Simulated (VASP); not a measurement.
# Al (P-1) in VASP: a series of runs

Aim: see how the results for Al move with the level of theory and the settings. Levels: r2SCAN+D3(BJ), BLYP. Tasks: density of states.

Program: VASP 6.6.1. These are calculated values, not measurements. Logs are shortened: lines on timing, memory, paths and dates and some standing lists are left out, and cuts for length are marked.

## Step 1: The cell of the first run

The typed cell holds 2 atoms: a = 3.182 Å, b = 3.182 Å, c = 3.182 Å, α = 90.00°, β = 90.00°, γ = 90.00°.

This isn't the form of Al at room conditions, which is fcc.

## Step 2: Density of states, r2SCAN+D3(BJ) (a zone-boundary wave of random shape, sigma 0.4 Å)

INCAR reads:

```
PREC = Accurate ; ENCUT = 500
EDIFF = 1E-7 ; ISMEAR = -5
SIGMA = 0.1 ; LREAL = F
LASPH = T ; NELM = 60
ALGO = Normal ; ISIF = 2
LWAVE = F ; LCHARG = F
METAGGA = R2SCAN ; LMIXTAU = T
IVDW = 12 ; VDW_S6 = 1.0
VDW_S8 = 0.78981345 ; VDW_A1 = 0.49484001
VDW_A2 = 5.73083694 ; LORBIT = 11
NEDOS = 1001
```

Al.cif reads:

```cif
data_Al
_cell_length_a 3.18243738
_cell_length_b 3.18243738
_cell_length_c 3.18243738
_cell_angle_alpha 90.00000000
_cell_angle_beta 90.00000000
_cell_angle_gamma 90.00000000
_space_group_name_H-M_alt 'P-1'
_space_group_name_Hall '-P 1'
_space_group_IT_number 2
loop_
_space_group_symop_operation_xyz
'x,y,z'
'-x,-y,-z'
loop_
_atom_site_label
_atom_site_type_symbol
_atom_site_symmetry_multiplicity
_atom_site_Wyckoff_symbol
_atom_site_fract_x
_atom_site_fract_y
_atom_site_fract_z
_atom_site_occupancy
Al1 Al 2 i 0.4254911700 0.3151724500 0.2858184800 1
```

KPOINTS reads:

```
regular mesh
0
Gamma
  8 8 8
```

POSCAR reads:

```
Al
 1.0000000000000000
     3.1824373800000001    0.0000000000000000    0.0000000000000000
     0.0000000000000000    3.1824373800000001    0.0000000000000000
     0.0000000000000000    0.0000000000000000    3.1824373800000001
 Al 
   2
Cartesian
  1.3540990042679346  1.0030165860261810  0.9095994146467824
  1.8283383757320657  2.1794207939738190  2.2728379653532178
```

Potentials or basis: VASP PAW PBE potentials, release 64 (Al).

Run with:

```sh
$ ase convert -i cif -o vasp Al.cif POSCAR
$ cat potpaw_PBE.64/Al/POTCAR > POTCAR
$ mpirun -np 1 vasp_std > vasp.out
```

OUTCAR:

```text
PREC = Accurate
   ENCUT = 500
   EDIFF = 1E-7
   ISMEAR = -5
   LREAL = F
   LASPH = T
   NELM = 60
   ISIF = 2
   METAGGA = R2SCAN
   IVDW = 12
   LORBIT = 11
 IVDW          = 12

 ion  position               nearest neighbor table
   1  0.425  0.315  0.286-   2 1.86   2 2.22   2 2.47   2 2.75   2 3.25
   2  0.575  0.685  0.714-   1 1.86   1 2.22   1 2.47   1 2.75   1 3.25

  LATTYP: Found a simple cubic cell.
 ALAT       =     3.1824373800

  Lattice vectors:

 A1 = (   3.1824373800,   0.0000000000,   0.0000000000)
 A2 = (   0.0000000000,   3.1824373800,   0.0000000000)
 A3 = (   0.0000000000,   0.0000000000,   3.1824373800)

Analysis of symmetry for initial positions (statically):
=====================================================================
 Subroutine PRICEL returns:
 Original cell was already a primitive cell.

 Routine SETGRP: Setting up the symmetry group for a
 simple cubic supercell.

 Subroutine GETGRP returns: Found  2 space group operations
 (whereof  2 operations were pure point group operations)
 out of a pool of 48 trial point group operations.

The static configuration has the point symmetry S_2 .

Analysis of symmetry for dynamics (positions and initial velocities):
=====================================================================
 Subroutine PRICEL returns:
 Original cell was already a primitive cell.

 Routine SETGRP: Setting up the symmetry group for a
 simple cubic supercell.

 Subroutine GETGRP returns: Found  2 space group operations
 (whereof  2 operations were pure point group operations)
 out of a pool of 48 trial point group operations.

The dynamic configuration has the point symmetry S_2 .

 Subroutine INISYM returns: Found  2 space group operations
 (whereof  2 operations are pure point group operations),
 and found     1 'primitive' translations

----------------------------------------------------------------------------------------

                                     Primitive cell

  volume of cell :      32.2314

  direct lattice vectors                    reciprocal lattice vectors
     3.182437380  0.000000000  0.000000000     0.314224565  0.000000000  0.000000000
     0.000000000  3.182437380  0.000000000     0.000000000  0.314224565  0.000000000
     0.000000000  0.000000000  3.182437380     0.000000000  0.000000000  0.314224565

  length of vectors
     3.182437380  3.182437380  3.182437380     0.314224565  0.314224565  0.314224565

  position of ions in fractional coordinates (direct lattice)
     0.425491170  0.315172450  0.285818480
     0.574508830  0.684827550  0.714181520

  ion indices of the primitive-cell ions
   primitive index   ion index
                 1           1
                 2           2

----------------------------------------------------------------------------------------

 KPOINTS: regular mesh

Automatic generation of k-mesh.
 Grid dimensions read from file:
 generate k-points for:    8    8    8

 Generating k-lattice:

  Cartesian coordinates                     Fractional coordinates (reciprocal lattice)
     0.039278071  0.000000000  0.000000000     0.125000000  0.000000000  0.000000000
     0.000000000  0.039278071  0.000000000     0.000000000  0.125000000  0.000000000
     0.000000000  0.000000000  0.039278071     0.000000000  0.000000000  0.125000000

  Length of vectors
     0.039278071  0.039278071  0.039278071

  Shift w.r.t. Gamma in fractional coordinates (k-lattice)
     0.000000000  0.000000000  0.000000000

 TETIRR: Found   1536 inequivalent tetrahedra from     3072

 Subroutine IBZKPT returns following result:
 ===========================================

 Found    260 irreducible k-points:

 Following reciprocal coordinates:
            Coordinates               Weight
  0.000000  0.000000  0.000000      1.000000
  0.125000  0.000000  0.000000      2.000000
  0.000000  0.125000  0.000000      2.000000
  0.000000  0.000000  0.125000      2.000000
  0.250000  0.000000  0.000000      2.000000
  0.000000  0.250000  0.000000      2.000000
[... 16 lines left out ...]
 -0.125000  0.250000  0.000000      2.000000
 -0.250000  0.000000  0.125000      2.000000
 [... further k-points ...]
   k-points           NKPTS =    260   k-points in BZ     NKDIM =    260   number of bands    NBANDS=      7
   number of dos      NEDOS =   1001   number of ions     NIONS =      2
   total plane-waves  NPLWV =  13824
   dimension x,y,z NGX =    24 NGY =   24 NGZ =   24
   dimension x,y,z NGXF=    48 NGYF=   48 NGZF=   48
   ions per type =               2
   NGX,Y,Z   is equivalent  to a cutoff of  12.54, 12.54, 12.54 a.u.
   NGXF,Y,Z  is equivalent  to a cutoff of  25.07, 25.07, 25.07 a.u.
 SYSTEM =  unknown system
   PREC   = accura    normal or accurate (medium, high low for compatibility)
   ISTART =      0    job   : 0-new  1-cont  2-samecut
   ICHARG =      2    charge: 1-file 2-atom 10-const
   ISPIN  =      1    spin polarized calculation?
   LNONCOLLINEAR =      F non collinear calculations
   LSORBIT =      F    spin-orbit coupling
   LASPH  =      T    aspherical Exc in radial PAW
   ENCUT  =  500.0 eV  36.75 Ry    6.06 a.u.   5.80  5.80  5.80*2*pi/ulx,y,z
   NELM   =     60;   NELMIN=  2; NELMDL= -5     # of ELM steps
   EDIFF  = 0.1E-06   stopping-criterion for ELM
   LREAL  =      F    real-space projection
   EDIFFG = 0.1E-05   stopping-criterion for IOM
   NSW    =      0    number of steps for IOM
   IBRION =     -1    ionic relax: 0-MD 1-quasi-New 2-CG
   NFREE  =      0    steps in history (QN), initial steepest desc. (CG)
   ISIF   =      2    stress and relaxation
   ISYM   =      2    0-nonsym 1-usesym 2-fastsym
   POTIM  = 0.5000    time-step for ionic-motion
   TEBEG  =    0.0;   TEEND  =   0.0 temperature during run
   PSTRESS=    0.0 pullay stress
   NELECT =       6.0000    total number of electrons
   NUPDOWN=      -1.0000    fix difference up-down
   EMIN   =  10.00;   EMAX   =-10.00  energy-range for DOS
   EFERMI =   0.00;   METHOD = LEGACY
   ISMEAR =    -5;   SIGMA  =   0.10  broadening in eV -4-tet -1-fermi 0-gaus
   EFERMI_NEDOS =   21; number of points for ismear=-14 and -15
   IALGO  =     38    algorithm
   IMIX   =      4    mixing-type and parameters
     AMIX     =   0.40;   BMIX     =  1.00
     AMIX_MAG =   1.60;   BMIX_MAG =  1.00
  volume/ion in A,a.u.               =      16.12       108.75
  Fermi-wavevector in a.u.,A,eV,Ry     =   0.934757  1.766435 11.888371  0.873771
  Thomas-Fermi vector in A             =   2.061595
   LORBIT       =     11    0 simple, 1 ext, 2 COOP (PROOUT), +10 PAW based schemes
   METAGGA = R2SCAN    functional components
   LHFCALC =     F    Hartree Fock is set to
   AEXX    =    0.0000 exact exchange contribution
   IVDW    =    12    specifies the selected vdW correction
   LEPSILON=     F    determine dielectric tensor
   LRPA    =     F    only Hartree local field effects (RPA)
 non-spin polarized calculation
 Fermi weights with tetrahedron method with Bloechl corrections
  energy-cutoff  :      500.00
  volume of cell :       32.23
 maximum number of plane-waves:       840
   NGX = 11   NGY = 11   NGZ = 11

 number of electron       6.0000000 magnetization

 Free energy of the ion-electron system (eV)
  ---------------------------------------------------
  ext. energy  EPLUGINS =         0.00000000
  ---------------------------------------------------
  free energy    TOTEN  =        -8.63285831 eV

  energy without entropy =       -8.63285831  energy(sigma->0) =       -8.63285831

 E-fermi :   7.9496     XC(G=0): -10.7003

 val. band max:        8.3385015648   @ k =   0.5000   0.1250   0.1250
 cond. band min:       7.6713651577   @ k =   0.5000   0.3750   0.0000
 fundamental gap:     -0.6671364071
 Fermi energy:         7.9496047586

 k-point     1 :       0.0000    0.0000    0.0000
  band No.  band energies     occupation
      1      -4.0552      2.00000
      2       9.3470      0.24480
      3       9.8149     -0.07449
      4       9.9521      0.00000
      5      10.1827      0.00000
      6      11.6762      0.00000
      7      13.5422      0.00000

 k-point     2 :       0.1250    0.0000    0.0000
  band No.  band energies     occupation
      1      -3.8368      2.00000
      2       7.6400      1.89450
      3       9.5198     -0.48702
      4      10.0068      0.00000
      5      10.1119      0.00000
      6      13.4644      0.00000
      7      14.8041      0.00000

 k-point     3 :       0.0000    0.1250    0.0000
  band No.  band energies     occupation
      1      -3.8187      2.00000
      2       7.0664      1.98760
      3       9.5300     -0.36286
      4      10.3609      0.00000
      5      11.7634      0.00000
      6      11.9278      0.00000
      7      14.8607      0.00000

 k-point     4 :       0.0000    0.0000    0.1250
  band No.  band energies     occupation
      1      -3.8158      2.00000
      2       6.9170      2.00495
      3      10.0102     -0.27308
      4      10.3813      0.00000
      5      11.4742      0.00000
      6      11.8695      0.00000
      7      14.8113      0.00000

 k-point     5 :       0.2500    0.0000    0.0000
  band No.  band energies     occupation
      1      -3.2019      2.00000
      2       4.8781      2.00000
      3       9.9890     -0.62745
      4      10.4886      0.00000
      5      10.5433      0.00000
      6      14.1850      0.00000
      7      17.9922      0.00000
[... 161 lines left out ...]
 k-point    22 :       0.1250    0.0000    0.2500
  band No.  band energies     occupation
      1      -2.8854      2.00000
      2       4.4093      2.00000
      3       8.5525      0.20524
      4      10.7626      0.00000
      5      12.2903      0.00000
      6      15.1644      0.00000
      7      15.9244      0.00000

 k-point    23 :      -0.1250    0.2500    0.0000
  band No.  band energies     occupation
      1      -2.8989      2.00000
      2       4.5216      2.00000
      3       8.4576      0.19956
      4      10.2308      0.00000
      5      12.7135      0.00000
      6      15.2571      0.00000
      7      16.2293      0.00000

 k-point    24 :      -0.2500    0.0000    0.1250
  band No.  band energies     occupation
      1      -2.9640      2.00000
      2       5.0966      2.00000
      3       7.6189      1.65312
      4      10.6760      0.00000
      5      12.0162      0.00000
      6      15.0548      0.00000
      7      16.4792      0.00000

 [... further k-points ...]

------------------------ aborting loop because EDIFF is reached ----------------------------------------

 Edisp (eV)   -0.32636

 E8    (eV) :    -0.1156

  FORCE on cell =-STRESS in cart. coord.  units (eV):
  Direction    XX          YY          ZZ          XY          YZ          ZX
  --------------------------------------------------------------------------------------
  -------------------------------------------------------------------------------------
  Total      -0.42928    12.07046    17.28487     4.71277     6.30083     3.45159
  in kB     -21.33905   600.00471   859.20547   234.26504   313.20526   171.57325
  external pressure =      479.29 kB  Pullay stress =        0.00 kB

 VOLUME and BASIS-vectors are now :
 -----------------------------------------------------------------------------
  energy-cutoff  :      500.00
  volume of cell :       32.23
      direct lattice vectors                 reciprocal lattice vectors
     3.182437380  0.000000000  0.000000000     0.314224565  0.000000000  0.000000000
     0.000000000  3.182437380  0.000000000     0.000000000  0.314224565  0.000000000
     0.000000000  0.000000000  3.182437380     0.000000000  0.000000000  0.314224565

 POSITION                                       TOTAL-FORCE (eV/Angst)
 -----------------------------------------------------------------------------------
      1.35410      1.00302      0.90960        -4.788157     -8.786470     -6.706280
      1.82834      2.17942      2.27284         4.788157      8.786470      6.706280
 -----------------------------------------------------------------------------------
    total drift:                                0.000000      0.000000     -0.000000

  FREE ENERGIE OF THE ION-ELECTRON SYSTEM (eV)
  ---------------------------------------------------
  free  energy   TOTEN  =        -8.9592138453 eV

  energy  without entropy=       -8.9592138453  energy(sigma->0) =       -8.95921385

 total charge

# of ion       s       p       d       tot
------------------------------------------
    1        0.530   0.497   0.000   1.028
    2        0.530   0.497   0.000   1.028
--------------------------------------------------
tot          1.061   0.994   0.000   2.055
```

It took 90 s on 1 thread of Intel Xeon Platinum 8488C (Sapphire Rapids), shared host; peak memory 0.18 GiB.

Results:

```yaml
Free_energy: -8.9592 eV
Pressure: 47.9 GPa
Largest_force: 12.046 eV/Å
Band_gap_on_the_k_mesh: none (metal or under the smearing width)
Valence_electrons_inside_the_program's_atomic_spheres: Al 1.03
Dispersion_energy_per_atom: -0.163 eV
```

Forces on the atoms (eV/Å):
```
Al  -4.788 -8.786 -6.706
Al   4.788  8.786  6.706
```

Stress tensor (GPa, compression positive):
```
-2.13 23.43 17.16
23.43 60.00 31.32
17.16 31.32 85.92
```

Levels at points of the mesh, in eV from the Fermi level:
| k point | band 1 | band 2 | band 3 | band 4 | band 5 | band 6 | band 7 |
| --- | --- | --- | --- | --- | --- | --- | --- |
| (0.00, 0.00, 0.00) | -12.00 | 1.40 | 1.87 | 2.00 | 2.23 | 3.73 | 5.59 |
| (0.50, 0.00, 0.00) | -9.56 | -6.40 | 3.02 | 3.38 | 3.57 | 7.51 | 8.01 |
| (0.00, 0.50, 0.00) | -8.85 | -7.52 | 3.47 | 4.56 | 5.45 | 5.86 | 6.53 |
| (0.00, 0.00, 0.50) | -8.58 | -7.86 | 4.34 | 4.89 | 5.49 | 5.60 | 6.39 |
| (0.50, 0.50, 0.00) | -6.41 | -5.33 | -3.53 | -1.63 | 4.89 | 7.59 | 9.78 |
| (0.00, 0.50, 0.50) | -5.64 | -5.20 | -3.85 | -3.17 | 7.57 | 8.68 | 9.34 |
| (0.50, 0.00, 0.50) | -6.19 | -5.62 | -3.19 | -2.12 | 5.89 | 7.35 | 9.54 |
| (0.50, 0.50, 0.50) | -3.58 | -3.40 | -1.37 | -0.62 | -0.04 | 0.81 | 1.77 |

States per cell in windows of 1 eV (zero at the Fermi level; states under -8 eV left out):
```
from (eV)  total  Al1_p  Al2_p  Al1_s  Al2_s  Al1_d  Al2_d
     -8.0   0.40   0.02   0.02   0.06   0.06   0.00   0.00
     -7.0   0.39   0.03   0.03   0.05   0.05   0.00   0.00
     -6.0   0.54   0.05   0.05   0.04   0.04   0.00   0.00
     -5.0   0.72   0.08   0.08   0.03   0.03   0.00   0.00
     -4.0   0.53   0.06   0.06   0.02   0.02   0.00   0.00
     -3.0   0.63   0.06   0.06   0.03   0.03   0.00   0.00
     -2.0   0.71   0.07   0.07   0.04   0.04   0.00   0.00
     -1.0   0.80   0.08   0.08   0.04   0.04   0.00   0.00
      0.0   0.76   0.08   0.08   0.04   0.04   0.00   0.00
      1.0   0.90   0.11   0.11   0.04   0.04   0.00   0.00
      2.0   0.82   0.10   0.10   0.03   0.03   0.00   0.00
      3.0   0.84   0.10   0.10   0.03   0.03   0.00   0.00
      4.0   1.03   0.11   0.11   0.03   0.03   0.00   0.00
      5.0   0.78   0.08   0.08   0.02   0.02   0.00   0.00
      6.0   1.07   0.10   0.10   0.03   0.03   0.00   0.00
      7.0   0.78   0.08   0.08   0.02   0.02   0.00   0.00
```

Caveat: the pressure on the cell as given is tens of GPa; the PAW data sets were made with another functional, which shifts forces and pressure a little; pairwise dispersion overbinds metals, which lowers pressure and volume; tetrahedron occupations give inexact forces and stress in metals.

## Step 3: Density of states, BLYP (a zone-boundary wave of random shape, sigma 0.4 Å)

POSCAR reads:

```
Al
1.0
    0.0000000000     -3.1824373800      0.0000000000
   -3.1824373800      0.0000000000      0.0000000000
    0.0000000000      0.0000000000     -3.1824373800
Al
2
Direct
    0.6754911700      0.5651724500      0.5358184800
    0.8245088300      0.9348275500      0.9641815200
```

INCAR.step1 reads:

```
SYSTEM = Al
AGGAC = 1.0
AGGAX = 1.0
ALDAC = 0.0
ALDAX = 1.0
ALGO = Normal
EDIFF = 1E-7
ENCUT = 520
GGA = B5
ISIF = 2
ISMEAR = -1
LASPH = .True.
LCHARG = .True.
LREAL = .False.
LWAVE = .False.
NELM = 80
PREC = Accurate
SIGMA = 0.02
```

KPOINTS.step1 reads:

```
k-points
0
Gamma
  8 8 8
  0 0 0
```

INCAR.step2 reads:

```
SYSTEM = Al
AGGAC = 1.0
AGGAX = 1.0
ALDAC = 0.0
ALDAX = 1.0
ALGO = Normal
EDIFF = 1E-7
ENCUT = 520
GGA = B5
ICHARG = 11
ISIF = 2
ISMEAR = -5
LASPH = .True.
LCHARG = .False.
LORBIT = 11
LREAL = .False.
LWAVE = .False.
NEDOS = 1001
NELM = 80
PREC = Accurate
SIGMA = 0.02
```

KPOINTS.step2 reads:

```
k-points
0
Gamma
  12 12 12
  0 0 0
```

Potentials or basis: VASP PAW PBE potentials, release 64 (Al).

Run with:

```sh
$ cat potpaw_PBE.64/Al/POTCAR > POTCAR
$ cp INCAR.step1 INCAR
$ cp KPOINTS.step1 KPOINTS
$ mpirun -np 1 vasp_std > vasp.out
$ cp INCAR.step2 INCAR
$ cp KPOINTS.step2 KPOINTS
$ mpirun -np 1 vasp_std > vasp.out
```

It took 47 s on 1 thread of Intel Xeon Platinum 8488C (Sapphire Rapids), shared host; peak memory 0.28 GiB.

The run converged. Its results:

* Valence electrons inside the program's atomic spheres: Al 1.01

Levels at points of the mesh, in eV from the Fermi level:
```
           k point  band 1  band 2  band 3  band 4  band 5  band 6  band 7
(0.00, 0.00, 0.00)  -11.30    1.29    1.75    2.09    2.15    3.58    4.88
(0.50, 0.00, 0.00)   -9.12   -5.82    2.74    3.28    3.38    7.15    7.39
(0.00, 0.50, 0.00)   -8.38   -7.01    3.21    4.32    5.18    5.48    6.14
(0.00, 0.00, 0.50)   -8.11   -7.36    4.03    4.64    5.11    5.33    6.04
(0.50, 0.50, 0.00)   -6.19   -5.02   -3.18   -1.36    4.47    7.13    9.11
(0.00, 0.50, 0.50)   -5.34   -4.80   -3.72   -2.96    6.99    8.01    8.92
(0.50, 0.00, 0.50)   -5.96   -5.32   -2.86   -1.81    5.44    6.87    8.86
(0.50, 0.50, 0.50)   -3.42   -3.17   -1.40   -0.65   -0.15    0.79    1.89
```

States per cell in windows of 1 eV (zero at the Fermi level; states under -8 eV left out):
| from (eV) | total | Al1_p | Al2_p | Al1_s | Al2_s | Al1_d | Al2_d |
| --- | --- | --- | --- | --- | --- | --- | --- |
| -8.0 | 0.44 | 0.02 | 0.02 | 0.07 | 0.07 | 0.00 | 0.00 |
| -7.0 | 0.41 | 0.03 | 0.03 | 0.05 | 0.05 | 0.00 | 0.00 |
| -6.0 | 0.48 | 0.04 | 0.04 | 0.04 | 0.04 | 0.00 | 0.00 |
| -5.0 | 0.69 | 0.07 | 0.07 | 0.04 | 0.04 | 0.00 | 0.00 |
| -4.0 | 0.66 | 0.07 | 0.07 | 0.03 | 0.03 | 0.00 | 0.00 |
| -3.0 | 0.63 | 0.06 | 0.06 | 0.03 | 0.03 | 0.00 | 0.00 |
| -2.0 | 0.75 | 0.08 | 0.08 | 0.04 | 0.04 | 0.00 | 0.00 |
| -1.0 | 0.84 | 0.08 | 0.08 | 0.04 | 0.04 | 0.00 | 0.00 |
| 0.0 | 0.85 | 0.09 | 0.09 | 0.04 | 0.04 | 0.00 | 0.00 |
| 1.0 | 0.90 | 0.11 | 0.11 | 0.04 | 0.04 | 0.00 | 0.00 |
| 2.0 | 0.95 | 0.12 | 0.12 | 0.03 | 0.03 | 0.00 | 0.00 |
| 3.0 | 0.90 | 0.10 | 0.10 | 0.03 | 0.03 | 0.00 | 0.00 |
| 4.0 | 1.03 | 0.10 | 0.10 | 0.02 | 0.02 | 0.00 | 0.00 |
| 5.0 | 0.84 | 0.08 | 0.08 | 0.02 | 0.02 | 0.00 | 0.00 |
| 6.0 | 1.07 | 0.11 | 0.11 | 0.02 | 0.02 | 0.00 | 0.00 |
| 7.0 | 0.94 | 0.08 | 0.08 | 0.02 | 0.02 | 0.00 | 0.00 |

Caveat: the PAW data sets were made with another functional, which shifts forces and pressure a little; tetrahedron occupations give inexact forces and stress in metals.
